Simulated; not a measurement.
# A series in volume scale on Li

Results calculated with an electronic-structure code, not measured. Periodic Kohn-Sham DFT of a crystal at fixed atoms, scaled to volume_scale times the given cell; pressure positive in compression, energy less spherical unpolarised free atoms, largest_vzz the field gradient of largest size among the nuclei.

The cell before it is scaled or strained (space group R-3m, No. 166):
```
cell vectors (Å)
   1.5505     0.8952     7.5883
  -1.5505     0.8952     7.5883
   0.0000    -1.7904     7.5883
atoms (fractions of the cell vectors)
Li  0.00000  0.00000  0.00000
Li  0.22200  0.22200  0.22200
Li  0.77800  0.77800  0.77800
```

Settings of every row: method frozen-core PAW; functional PBE; relativity scalar; k mesh 12x12x12; filling fermi-dirac; smearing width 0.05 eV; wave cutoff 420 eV; paw set soft_2.

Atom start moment: 0 on all atoms.

Limits: no gap: field gradients move with the k mesh.

```csv
row,volume scale,V (Å³/atom),pressure (GPa),largest V_zz (1e21 V/m^2)
1,0.94,19.801,0.295,0.007
2,0.96,20.223,-0.006,0.008
3,0.98,20.644,?,?
4,0.99,20.855,-0.41,0.007
5,1,21.065,-0.533,0.006
6,1.01,21.276,-0.651,0.006
7,1.02,21.487,-0.764,0.007
8,1.04,21.908,-0.974,0.006
9,1.06,22.329,-1.167,0.006
```

Question: what pressure should row 3 give?

Worked fit of pressure. Take u = (V_r/V)^(2/3) − 1 with V_r = 21.171 Å³ an atom, which is twice the finite (Eulerian) strain; such expansions in the strain, on which the Birch-Murnaghan equation of state is built, carry the rest volume and the bulk modulus. The shown rows have u = 0.04561, 0.03101, 0.01008, 0.00335, -0.00329, -0.00983, -0.02255, -0.03488. Least squares give pressure = −0.5929 + 17.761 × u + 37.41 × u² GPa; a straight line predicts inner rows, each left out in turn, worse (root mean square 0.02 against 0.00023 GPa). All shown rows lie on it to the printed digit. The pressure vanishes at u = 0.0313, or V = 20.21 Å³ an atom, and there the bulk modulus at fixed shape and fractions is B = −V dP/dV = (2/3)(1 + u) dP/du = 13.8 GPa. Letting shape and atoms relax would as a rule lower it, by much in layered, chain or molecular crystals. The withheld row has u = 0.01695, so the fit gives −0.5929 + 17.761 × (0.01695) + 37.41 × (0.01695)² = -0.281 GPa.

The calculation gave -0.282 GPa. The fit lies 0.001 GPa (0.068 % of the column's range) above it, one unit of the last digit.

The other values of row 3: largest V_zz 0.007 1e21 V/m^2.

Run times: 9 timed runs behind this (inputs of 3 atoms) took 2.7 to 73 s of wall time each (median 5.4 s), on one thread of various Arm Neoverse and Intel Xeon processors. Launch command: `dft run input.yaml --threads 1 --pin off --max-ram 6144MiB --backend cpu --events-out ev --progress --plain --runs-dir out`. The hosts were shared, and the program was a development build.
